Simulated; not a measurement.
Here is a calculation.

The input input.yaml:

```yaml
crystal:
  lattice:
    - [1.9998985427, 1.154641962, 3.1223286876]
    - [-1.9998985427, 1.154641962, 3.1223286876]
    - [0.0, -2.309283924, 3.1223286876]
  atoms:
    - { symbol: Bi, position: [0.007272, 0.007272, 0.007272] }
    - { symbol: O, position: [0.267728, 0.267728, 0.267728] }
hamiltonian:
  xc: pbesol
  pseudopotentials: { kind: paw }
kpoints:
  mp_grid: { grid: [8, 8, 8] }
scf:
  occupations: { method: fermi_dirac, width: 0.05 }
phonons:
  method: dfpt
  qmesh: [2, 2, 2]
  temperatures: { t_max: 1000, t_step: 100 }
  qpath:
    path:
      - [[0.0, 0.0, 0.0], [0.5, 0.0, 0.0], [0.5, 0.2578354534, -0.2578354534]]
      - [[0.7421645466, 0.5, 0.2578354534], [0.5, 0.5, 0.5], [0.0, 0.0, 0.0], [0.3789177267, 0.0, -0.3789177267]]
      - [[0.6210822733, 0.3789177267, 0.0], [0.5, 0.5, 0.0], [0.6210822733, 0.6210822733, 0.2578354534], [0.5, 0.5, 0.5]]
      - [[0.5, 0.0, 0.0], [0.7421645466, 0.3789177267, 0.3789177267]]
    npoints: 8
```

Potentials or basis: built-in PAW.

Command:

```bash
$ dft run input.yaml --threads 2 --pin off --max-ram 5632MiB --backend cpu --events-out ev --progress --plain --runs-dir out
```

(1) Predict the highest phonon frequency.

(2) Estimate the most unstable mode.

(3) Estimate the band gap on the k mesh.

Results:

(1) 156 cm⁻¹.

(2) 239i cm⁻¹.

(3) none (metal or under the smearing width).

Caveat: some modes are imaginary; spin-orbit coupling is left out, which moves the levels of the heavy elements; the q mesh is small, so phonon branches between its points and thermal values are rough; an odd number of electrons without spin polarisation forces a metal; a magnetic or distorted state may lie lower; some levels weren't fully converged.

The PBEsol phonon run behind this took 91 s of wall time on 2 threads of Arm Neoverse V1, with a peak memory of 0.74 GiB. The host was shared with other jobs. The program was a development build.
